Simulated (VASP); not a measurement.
# MgAu (Pm-3m) in VASP: further runs, part 4 of 7

VASP 6.6.1. Earlier steps stand in the parts before.

## 46. Equation of state, LDA, 16.79 Å³/atom

Input file INCAR:

```
SYSTEM = MgAu
PREC = Accurate
ENCUT = 460
EDIFF = 1E-6
ISMEAR = 0
SIGMA = 0.02
LREAL = .False.
LASPH = .True.
NELM = 100
ALGO = Normal
ISIF = 2
LWAVE = .False.
LCHARG = .False.
ADDGRID = .False.
```

Input file KPOINTS:

```
Automatic mesh
0
Gamma
  13 13 13
  0 0 0
```

Input file POSCAR:

```
MgAu
1.0
    3.2260785573      0.0000000000      0.0000000000
    0.0000000000      3.2260785573      0.0000000000
    0.0000000000      0.0000000000      3.2260785573
Au Mg
1 1
Direct
    0.0000000000      0.0000000000      0.0000000000
    0.5000000000      0.5000000000      0.5000000000
```

Launch:

```bash
> cat potpaw_LDA.64/Au/POTCAR potpaw_LDA.64/Mg/POTCAR > POTCAR
> mpirun -np 1 vasp_std > vasp.out
```

Wall time 6.3 s (1 thread of Intel Xeon Platinum 8488C (Sapphire Rapids), shared host); peak memory 0.15 GiB.

These settings aren't checked as converged: the numbers below hold their error.

What came out:

* Free energy: -7.6139 eV
* Pressure: -1.0 GPa
* Band gap on the k mesh: none (metal or under the smearing width)

## 47. Equation of state, LDA, 17.83 Å³/atom

INCAR is that of step 46.

KPOINTS is that of step 46.

Input file POSCAR:

```
MgAu
1.0
    3.2912694254      0.0000000000      0.0000000000
    0.0000000000      3.2912694254      0.0000000000
    0.0000000000      0.0000000000      3.2912694254
Au Mg
1 1
Direct
    0.0000000000      0.0000000000      0.0000000000
    0.5000000000      0.5000000000      0.5000000000
```

Launch:

```bash
> cat potpaw_LDA.64/Au/POTCAR potpaw_LDA.64/Mg/POTCAR > POTCAR
> mpirun -np 1 vasp_std > vasp.out
```

Wall time 6.5 s (1 thread of Intel Xeon Platinum 8488C (Sapphire Rapids), shared host); peak memory 0.15 GiB.

The run converged, but some of its settings lie outside the range that counts as converged, so its numbers aren't taken as properties of the crystal.

Results:

| Property | Result |
| --- | --- |
| Free energy | -7.5651 eV |
| Pressure | -6.2 GPa |
| Band gap on the k mesh | none (metal or under the smearing width) |

## 48. Equation of state, LDA, 16.79 Å³/atom

Changes to INCAR since step 47:

```diff
@@ -1,3 +1,3 @@
 SYSTEM = MgAu
-PREC = Accurate
+PREC = Low
 ENCUT = 460
@@ -5,3 +5,3 @@
 ISMEAR = 0
-SIGMA = 0.02
+SIGMA = 0.15
 LREAL = .False.
```

KPOINTS is that of step 47.

Input file POSCAR:

```
MgAu
1.0
    3.2260785573      0.0000000000      0.0000000000
    0.0000000000      3.2260785573      0.0000000000
    0.0000000000      0.0000000000      3.2260785573
Au Mg
1 1
Direct
    0.0000000000      0.0000000000      0.0000000000
    0.5000000000      0.5000000000      0.5000000000
```

Potentials or basis: VASP PAW LDA potentials, release 64 (Au, Mg).

Launch:

```bash
> cat potpaw_LDA.64/Au/POTCAR potpaw_LDA.64/Mg/POTCAR > POTCAR
> mpirun -np 1 vasp_std > vasp.out
```

It took 5.4 s on 1 thread of Intel Xeon Platinum 8488C (Sapphire Rapids), shared host; peak memory 0.13 GiB.

The run converged, but some of its settings lie outside the range that counts as converged, so its numbers aren't taken as properties of the crystal.

Results:

| Quantity | Value |
| --- | --- |
| Free energy | -7.6180 eV |
| Pressure | -1.0 GPa |
| Band gap on the k mesh | none (metal or under the smearing width) |

## 49. Equation of state, LDA, 17.83 Å³/atom

INCAR is that of step 48.

KPOINTS is that of step 48.

Input file POSCAR:

```
MgAu
1.0
    3.2912694254      0.0000000000      0.0000000000
    0.0000000000      3.2912694254      0.0000000000
    0.0000000000      0.0000000000      3.2912694254
Au Mg
1 1
Direct
    0.0000000000      0.0000000000      0.0000000000
    0.5000000000      0.5000000000      0.5000000000
```

Launch:

```bash
> cat potpaw_LDA.64/Au/POTCAR potpaw_LDA.64/Mg/POTCAR > POTCAR
> mpirun -np 1 vasp_std > vasp.out
```

Run time: 5.6 s. Hardware: 1 thread of Intel Xeon Platinum 8488C (Sapphire Rapids), shared host; peak memory 0.13 GiB.

The run converged, but some of its settings lie outside the range that counts as converged, so its numbers aren't taken as properties of the crystal.

What came out:

| Property | Result |
| --- | --- |
| Free energy | -7.5701 eV |
| Pressure | -6.1 GPa |
| Band gap on the k mesh | none (metal or under the smearing width) |

## 50. Equation of state, LDA, 16.79 Å³/atom

Changes to INCAR since step 49:

```diff
@@ -1,3 +1,3 @@
 SYSTEM = MgAu
-PREC = Low
+PREC = Normal
 ENCUT = 460
```

KPOINTS is that of step 49.

Input file POSCAR:

```
MgAu
1.0
    3.2260785573      0.0000000000      0.0000000000
    0.0000000000      3.2260785573      0.0000000000
    0.0000000000      0.0000000000      3.2260785573
Au Mg
1 1
Direct
    0.0000000000      0.0000000000      0.0000000000
    0.5000000000      0.5000000000      0.5000000000
```

Launch:

```bash
> cat potpaw_LDA.64/Au/POTCAR potpaw_LDA.64/Mg/POTCAR > POTCAR
> mpirun -np 1 vasp_std > vasp.out
```

Run time: 5.6 s. Hardware: 1 thread of Intel Xeon Platinum 8488C (Sapphire Rapids), shared host; peak memory 0.13 GiB.

The run converged, but some of its settings lie outside the range that counts as converged, so its numbers aren't taken as properties of the crystal.

Results:

```yaml
Free_energy: -7.6176 eV
Pressure: -1.0 GPa
Band_gap_on_the_k_mesh: none (metal or under the smearing width)
```

## 51. Equation of state, LDA, 17.83 Å³/atom

INCAR is that of step 50.

KPOINTS is that of step 50.

Input file POSCAR:

```
MgAu
1.0
    3.2912694254      0.0000000000      0.0000000000
    0.0000000000      3.2912694254      0.0000000000
    0.0000000000      0.0000000000      3.2912694254
Au Mg
1 1
Direct
    0.0000000000      0.0000000000      0.0000000000
    0.5000000000      0.5000000000      0.5000000000
```

Potentials or basis: VASP PAW LDA potentials, release 64 (Au, Mg).

Launch:

```bash
> cat potpaw_LDA.64/Au/POTCAR potpaw_LDA.64/Mg/POTCAR > POTCAR
> mpirun -np 1 vasp_std > vasp.out
```

Run time: 5.7 s. Hardware: 1 thread of Intel Xeon Platinum 8488C (Sapphire Rapids), shared host; peak memory 0.14 GiB.

These settings aren't checked as converged: the numbers below hold their error.

What came out:

```yaml
Free_energy: -7.5692 eV
Pressure: -6.1 GPa
Band_gap_on_the_k_mesh: none (metal or under the smearing width)
```

## 52. Equation of state, LDA, 16.79 Å³/atom

Changes to INCAR since step 51:

```diff
@@ -1,3 +1,3 @@
 SYSTEM = MgAu
-PREC = Normal
+PREC = Accurate
 ENCUT = 460
@@ -6,3 +6,3 @@
 SIGMA = 0.15
-LREAL = .False.
+LREAL = Auto
 LASPH = .True.
```

KPOINTS is that of step 51.

Input file POSCAR:

```
MgAu
1.0
    3.2260785573      0.0000000000      0.0000000000
    0.0000000000      3.2260785573      0.0000000000
    0.0000000000      0.0000000000      3.2260785573
Au Mg
1 1
Direct
    0.0000000000      0.0000000000      0.0000000000
    0.5000000000      0.5000000000      0.5000000000
```

Launch:

```bash
> cat potpaw_LDA.64/Au/POTCAR potpaw_LDA.64/Mg/POTCAR > POTCAR
> mpirun -np 1 vasp_std > vasp.out
```

Wall time 12 s (1 thread of Intel Xeon Platinum 8488C (Sapphire Rapids), shared host); peak memory 0.13 GiB.

The run converged, but some of its settings lie outside the range that counts as converged, so its numbers aren't taken as properties of the crystal.

What came out:

| Item | Value |
| --- | --- |
| Free energy | -7.6181 eV |
| Pressure | -1.1 GPa |
| Band gap on the k mesh | none (metal or under the smearing width) |

## 53. Equation of state, LDA, 17.83 Å³/atom

INCAR is that of step 52.

KPOINTS is that of step 52.

Input file POSCAR:

```
MgAu
1.0
    3.2912694254      0.0000000000      0.0000000000
    0.0000000000      3.2912694254      0.0000000000
    0.0000000000      0.0000000000      3.2912694254
Au Mg
1 1
Direct
    0.0000000000      0.0000000000      0.0000000000
    0.5000000000      0.5000000000      0.5000000000
```

Launch:

```bash
> cat potpaw_LDA.64/Au/POTCAR potpaw_LDA.64/Mg/POTCAR > POTCAR
> mpirun -np 1 vasp_std > vasp.out
```

It took 12 s on 1 thread of Intel Xeon Platinum 8488C (Sapphire Rapids), shared host; peak memory 0.13 GiB.

The run converged, but some of its settings lie outside the range that counts as converged, so its numbers aren't taken as properties of the crystal.

Results:

- Free energy: -7.5697 eV
- Pressure: -6.2 GPa
- Band gap on the k mesh: none (metal or under the smearing width)

## 54. Equation of state, LDA, 16.79 Å³/atom

Changes to INCAR since step 53:

```diff
@@ -3,6 +3,6 @@
 ENCUT = 460
-EDIFF = 1E-6
+EDIFF = 0.01
 ISMEAR = 0
 SIGMA = 0.15
-LREAL = Auto
+LREAL = .False.
 LASPH = .True.
```

KPOINTS is that of step 53.

Input file POSCAR:

```
MgAu
1.0
    3.2260785573      0.0000000000      0.0000000000
    0.0000000000      3.2260785573      0.0000000000
    0.0000000000      0.0000000000      3.2260785573
Au Mg
1 1
Direct
    0.0000000000      0.0000000000      0.0000000000
    0.5000000000      0.5000000000      0.5000000000
```

Potentials or basis: VASP PAW LDA potentials, release 64 (Au, Mg).

Launch:

```bash
> cat potpaw_LDA.64/Au/POTCAR potpaw_LDA.64/Mg/POTCAR > POTCAR
> mpirun -np 1 vasp_std > vasp.out
```

It took 5.2 s on 1 thread of Intel Xeon Platinum 8488C (Sapphire Rapids), shared host; peak memory 0.15 GiB.

These settings aren't checked as converged: the numbers below hold their error.

What came out:

| Property | Result |
| --- | --- |
| Free energy | -7.6176 eV |
| Pressure | -1.2 GPa |
| Band gap on the k mesh | none (metal or under the smearing width) |

## 55. Equation of state, LDA, 17.83 Å³/atom

INCAR is that of step 54.

KPOINTS is that of step 54.

Input file POSCAR:

```
MgAu
1.0
    3.2912694254      0.0000000000      0.0000000000
    0.0000000000      3.2912694254      0.0000000000
    0.0000000000      0.0000000000      3.2912694254
Au Mg
1 1
Direct
    0.0000000000      0.0000000000      0.0000000000
    0.5000000000      0.5000000000      0.5000000000
```

Launch:

```bash
> cat potpaw_LDA.64/Au/POTCAR potpaw_LDA.64/Mg/POTCAR > POTCAR
> mpirun -np 1 vasp_std > vasp.out
```

Run time: 5.3 s. Hardware: 1 thread of Intel Xeon Platinum 8488C (Sapphire Rapids), shared host; peak memory 0.15 GiB.

The run converged, but some of its settings lie outside the range that counts as converged, so its numbers aren't taken as properties of the crystal.

Results:

- Free energy: -7.5692 eV
- Pressure: -6.3 GPa
- Band gap on the k mesh: none (metal or under the smearing width)

## 56. Equation of state, LDA, 16.79 Å³/atom

Changes to INCAR since step 55:

```diff
@@ -3,3 +3,3 @@
 ENCUT = 460
-EDIFF = 0.01
+EDIFF = 0.001
 ISMEAR = 0
```

KPOINTS is that of step 55.

Input file POSCAR:

```
MgAu
1.0
    3.2260785573      0.0000000000      0.0000000000
    0.0000000000      3.2260785573      0.0000000000
    0.0000000000      0.0000000000      3.2260785573
Au Mg
1 1
Direct
    0.0000000000      0.0000000000      0.0000000000
    0.5000000000      0.5000000000      0.5000000000
```

Launch:

```bash
> cat potpaw_LDA.64/Au/POTCAR potpaw_LDA.64/Mg/POTCAR > POTCAR
> mpirun -np 1 vasp_std > vasp.out
```

Run time: 5.2 s. Hardware: 1 thread of Intel Xeon Platinum 8488C (Sapphire Rapids), shared host; peak memory 0.15 GiB.

These settings aren't checked as converged: the numbers below hold their error.

What came out:

```
Free energy            : -7.6176 eV
Pressure               : -1.2 GPa
Band gap on the k mesh : none (metal or under the smearing width)
```

## 57. Equation of state, LDA, 17.83 Å³/atom

INCAR is that of step 56.

KPOINTS is that of step 56.

Input file POSCAR:

```
MgAu
1.0
    3.2912694254      0.0000000000      0.0000000000
    0.0000000000      3.2912694254      0.0000000000
    0.0000000000      0.0000000000      3.2912694254
Au Mg
1 1
Direct
    0.0000000000      0.0000000000      0.0000000000
    0.5000000000      0.5000000000      0.5000000000
```

Potentials or basis: VASP PAW LDA potentials, release 64 (Au, Mg).

Launch:

```bash
> cat potpaw_LDA.64/Au/POTCAR potpaw_LDA.64/Mg/POTCAR > POTCAR
> mpirun -np 1 vasp_std > vasp.out
```

Wall time 5.3 s (1 thread of Intel Xeon Platinum 8488C (Sapphire Rapids), shared host); peak memory 0.15 GiB.

The run converged, but some of its settings lie outside the range that counts as converged, so its numbers aren't taken as properties of the crystal.

What came out:

* Free energy: -7.5692 eV
* Pressure: -6.4 GPa
* Band gap on the k mesh: none (metal or under the smearing width)

## 58. Equation of state, LDA, 16.79 Å³/atom

Changes to INCAR since step 57:

```diff
@@ -3,3 +3,3 @@
 ENCUT = 460
-EDIFF = 0.001
+EDIFF = 1E-4
 ISMEAR = 0
```

KPOINTS is that of step 57.

Input file POSCAR:

```
MgAu
1.0
    3.2260785573      0.0000000000      0.0000000000
    0.0000000000      3.2260785573      0.0000000000
    0.0000000000      0.0000000000      3.2260785573
Au Mg
1 1
Direct
    0.0000000000      0.0000000000      0.0000000000
    0.5000000000      0.5000000000      0.5000000000
```

Launch:

```bash
> cat potpaw_LDA.64/Au/POTCAR potpaw_LDA.64/Mg/POTCAR > POTCAR
> mpirun -np 1 vasp_std > vasp.out
```

It took 5.4 s on 1 thread of Intel Xeon Platinum 8488C (Sapphire Rapids), shared host; peak memory 0.14 GiB.

The run converged, but some of its settings lie outside the range that counts as converged, so its numbers aren't taken as properties of the crystal.

What came out:

* Free energy: -7.6176 eV
* Pressure: -1.2 GPa
* Band gap on the k mesh: none (metal or under the smearing width)

## 59. Equation of state, LDA, 17.83 Å³/atom

INCAR is that of step 58.

KPOINTS is that of step 58.

Input file POSCAR:

```
MgAu
1.0
    3.2912694254      0.0000000000      0.0000000000
    0.0000000000      3.2912694254      0.0000000000
    0.0000000000      0.0000000000      3.2912694254
Au Mg
1 1
Direct
    0.0000000000      0.0000000000      0.0000000000
    0.5000000000      0.5000000000      0.5000000000
```

Launch:

```bash
> cat potpaw_LDA.64/Au/POTCAR potpaw_LDA.64/Mg/POTCAR > POTCAR
> mpirun -np 1 vasp_std > vasp.out
```

It took 5.5 s on 1 thread of Intel Xeon Platinum 8488C (Sapphire Rapids), shared host; peak memory 0.15 GiB.

These settings aren't checked as converged: the numbers below hold their error.

Results:

```
Free energy            : -7.5692 eV
Pressure               : -6.4 GPa
Band gap on the k mesh : none (metal or under the smearing width)
```

## 60. Equation of state, LDA, 16.79 Å³/atom

Changes to INCAR since step 59:

```diff
@@ -3,3 +3,3 @@
 ENCUT = 460
-EDIFF = 1E-4
+EDIFF = 1E-5
 ISMEAR = 0
```

KPOINTS is that of step 59.

Input file POSCAR:

```
MgAu
1.0
    3.2260785573      0.0000000000      0.0000000000
    0.0000000000      3.2260785573      0.0000000000
    0.0000000000      0.0000000000      3.2260785573
Au Mg
1 1
Direct
    0.0000000000      0.0000000000      0.0000000000
    0.5000000000      0.5000000000      0.5000000000
```

Potentials or basis: VASP PAW LDA potentials, release 64 (Au, Mg).

Launch:

```bash
> cat potpaw_LDA.64/Au/POTCAR potpaw_LDA.64/Mg/POTCAR > POTCAR
> mpirun -np 1 vasp_std > vasp.out
```

Wall time 5.8 s (1 thread of Intel Xeon Platinum 8488C (Sapphire Rapids), shared host); peak memory 0.15 GiB.

These settings aren't checked as converged: the numbers below hold their error.

What came out:

| Item | Value |
| --- | --- |
| Free energy | -7.6176 eV |
| Pressure | -1.0 GPa |
| Band gap on the k mesh | none (metal or under the smearing width) |

## 61. Equation of state, LDA, 17.83 Å³/atom

INCAR is that of step 60.

KPOINTS is that of step 60.

Input file POSCAR:

```
MgAu
1.0
    3.2912694254      0.0000000000      0.0000000000
    0.0000000000      3.2912694254      0.0000000000
    0.0000000000      0.0000000000      3.2912694254
Au Mg
1 1
Direct
    0.0000000000      0.0000000000      0.0000000000
    0.5000000000      0.5000000000      0.5000000000
```

Launch:

```bash
> cat potpaw_LDA.64/Au/POTCAR potpaw_LDA.64/Mg/POTCAR > POTCAR
> mpirun -np 1 vasp_std > vasp.out
```

Wall time 6.5 s (1 thread of Intel Xeon Platinum 8488C (Sapphire Rapids), shared host); peak memory 0.15 GiB.

These settings aren't checked as converged: the numbers below hold their error.

What came out:

| Item | Value |
| --- | --- |
| Free energy | -7.5692 eV |
| Pressure | -6.1 GPa |
| Band gap on the k mesh | none (metal or under the smearing width) |

## 62. Equation of state, LDA, 16.79 Å³/atom

Changes to INCAR since step 61:

```diff
@@ -3,3 +3,3 @@
 ENCUT = 460
-EDIFF = 1E-5
+EDIFF = 1E-6
 ISMEAR = 0
@@ -13,2 +13,2 @@
 LCHARG = .False.
-ADDGRID = .False.
+ADDGRID = .True.
```

KPOINTS is that of step 61.

Input file POSCAR:

```
MgAu
1.0
    3.2260785573      0.0000000000      0.0000000000
    0.0000000000      3.2260785573      0.0000000000
    0.0000000000      0.0000000000      3.2260785573
Au Mg
1 1
Direct
    0.0000000000      0.0000000000      0.0000000000
    0.5000000000      0.5000000000      0.5000000000
```

Launch:

```bash
> cat potpaw_LDA.64/Au/POTCAR potpaw_LDA.64/Mg/POTCAR > POTCAR
> mpirun -np 1 vasp_std > vasp.out
```

Run time: 8.6 s. Hardware: 1 thread of Intel Xeon Platinum 8488C (Sapphire Rapids), shared host; peak memory 0.21 GiB.

These settings aren't checked as converged: the numbers below hold their error.

Results:

* Free energy: -7.6176 eV
* Pressure: -1.0 GPa
* Band gap on the k mesh: none (metal or under the smearing width)

## 63. Equation of state, LDA, 17.83 Å³/atom

INCAR is that of step 62.

KPOINTS is that of step 62.

Input file POSCAR:

```
MgAu
1.0
    3.2912694254      0.0000000000      0.0000000000
    0.0000000000      3.2912694254      0.0000000000
    0.0000000000      0.0000000000      3.2912694254
Au Mg
1 1
Direct
    0.0000000000      0.0000000000      0.0000000000
    0.5000000000      0.5000000000      0.5000000000
```

Potentials or basis: VASP PAW LDA potentials, release 64 (Au, Mg).

Launch:

```bash
> cat potpaw_LDA.64/Au/POTCAR potpaw_LDA.64/Mg/POTCAR > POTCAR
> mpirun -np 1 vasp_std > vasp.out
```

It took 8.7 s on 1 thread of Intel Xeon Platinum 8488C (Sapphire Rapids), shared host; peak memory 0.21 GiB.

These settings aren't checked as converged: the numbers below hold their error.

What came out:

```
Free energy            : -7.5692 eV
Pressure               : -6.1 GPa
Band gap on the k mesh : none (metal or under the smearing width)
```

## 64. Equation of state, LDA, 16.79 Å³/atom

Changes to INCAR since step 63:

```diff
@@ -7,3 +7,3 @@
 LREAL = .False.
-LASPH = .True.
+LASPH = .False.
 NELM = 100
@@ -13,2 +13,2 @@
 LCHARG = .False.
-ADDGRID = .True.
+ADDGRID = .False.
```

KPOINTS is that of step 63.

Input file POSCAR:

```
MgAu
1.0
    3.2260785573      0.0000000000      0.0000000000
    0.0000000000      3.2260785573      0.0000000000
    0.0000000000      0.0000000000      3.2260785573
Au Mg
1 1
Direct
    0.0000000000      0.0000000000      0.0000000000
    0.5000000000      0.5000000000      0.5000000000
```

Launch:

```bash
> cat potpaw_LDA.64/Au/POTCAR potpaw_LDA.64/Mg/POTCAR > POTCAR
> mpirun -np 1 vasp_std > vasp.out
```

Wall time 6.4 s (1 thread of Intel Xeon Platinum 8488C (Sapphire Rapids), shared host); peak memory 0.15 GiB.

These settings aren't checked as converged: the numbers below hold their error.

What came out:

| Quantity | Value |
| --- | --- |
| Free energy | -7.6176 eV |
| Pressure | -1.0 GPa |
| Band gap on the k mesh | none (metal or under the smearing width) |

[end of part 4 of 7]
